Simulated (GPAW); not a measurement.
The system is SnSb (Stistaite).

```
Sb Sn
1.0
     2.15341    1.24327    3.57375
    -2.15341    1.24327    3.57375
     0.00000   -2.48655    3.57375
Sb Sn
1 1
Direct
  0.50000 0.50000 0.50000
  0.00000 0.00000 0.00000
```

```yaml
Program: GPAW 26.7.0
Task: relaxation of cell and atoms
Functional: LDA
Potentials_or_basis: the program's PAW data sets (release 1.2.1) made for this functional
Cutoff: 600 eV
Basis: pw
k_mesh: 5 × 5 × 5
Occupations: fermi-dirac, width 0.05 eV
Spin: no spin polarisation
```

At the start: pressure -2.9 GPa; volume 28.70 Å³/atom.

Task: Where does the relaxation end?

Result: Over 7 steps the energy falls by 14.1 meV/atom and the volume is 27.32 Å³/atom (-4.8 %); space group Fm-3m (No. 225, to 0.05 Å).

Step by step:
```tsv
step	energy change (eV)	largest force (eV/Å)	pressure (GPa)	volume (Å³)
1	0.0000	0.0000	-2.86	57.41
2	-0.0104	0.0000	-2.30	56.78
3	-0.0275	0.0000	0.26	54.36
4	-0.0278	0.0000	0.03	54.55
5	-0.0279	0.0000	-0.03	54.60
6	-0.0282	0.0000	-0.13	54.69
7	-0.0282	0.0000	-0.07	54.64
```

Final structure:
```
Sb Sn
1.0
     2.12924    1.22931    3.47916
    -2.12924    1.22931    3.47916
     0.00000   -2.45863    3.47916
Sb Sn
1 1
Direct
  0.50000 0.50000 0.50000
  0.00000 0.00000 0.00000
```

Caveat: the real-space grid changes only in steps as the cell moves.

Time and hardware: the LDA cell relaxation behind this (2 atoms in its input) took 80 s of wall time on one thread of Arm Neoverse V2. The host was shared with other jobs, which can slow a run.
